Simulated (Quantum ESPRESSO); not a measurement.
Crystal: AlGaN2.

```
Al Ga N
1.0
     3.14528    0.00000    0.00000
    -1.57264    2.72389    0.00000
     0.00000    0.00000    5.09689
Al Ga N
1 1 2
Direct
  0.97297 0.97528 0.98408
  0.63964 0.30861 0.48199
  0.63964 0.30861 0.09662
  0.08109 0.07417 0.67372
```

The cell comes from a database or a generator and needn't be the stable form of this composition.

```yaml
Program: Quantum ESPRESSO 7.5
Task: relaxation of the atoms
Functional: LDA
Potentials_or_basis: GBRV 1.5 LDA
Cutoff: 612 eV
Density_cutoff: 4898 eV
k_mesh: 4 × 4 × 2
Occupations: fermi-dirac, width 0.05 eV
Spin: no spin polarisation
```

At the start: volume 10.92 Å³/atom.

Problem. Where does the relaxation end?

Solution. Over 10 steps the energy falls by 401.9 meV/atom; space group P3m1 (No. 156, to 0.05 Å).

Step by step:
```csv
step,energy change (eV),largest force (eV/Å)
1,0.0000,8.7102
2,-1.0754,3.2013
3,-1.4371,1.7953
4,-1.5512,0.7867
5,-1.5878,0.4351
6,-1.5992,0.3802
7,-1.6066,0.1378
8,-1.6072,0.1007
9,-1.6075,0.0218
10,-1.6076,0.0101
```

Final structure:
```xyz
4
Lattice="3.1453 0.0000 0.0000 -1.5726 2.7239 0.0000 0.0000 0.0000 5.0969" Properties=species:S:1:pos:R:3 pbc="T T T"
Al    1.5724    2.7238    5.0939
Ga    1.5726    0.9078    2.5343
N     1.5726    0.9083    0.5752
N     0.0003   -0.0001    3.1953
```

Caveat: the k mesh is coarse (spacing up to 0.62 Å⁻¹), so the values aren't converged.

Timing: the LDA relaxation behind this (4 atoms in its input) took 2 min of wall time on one thread of Intel Xeon 6975P-C (Granite Rapids). The host was shared with other jobs.
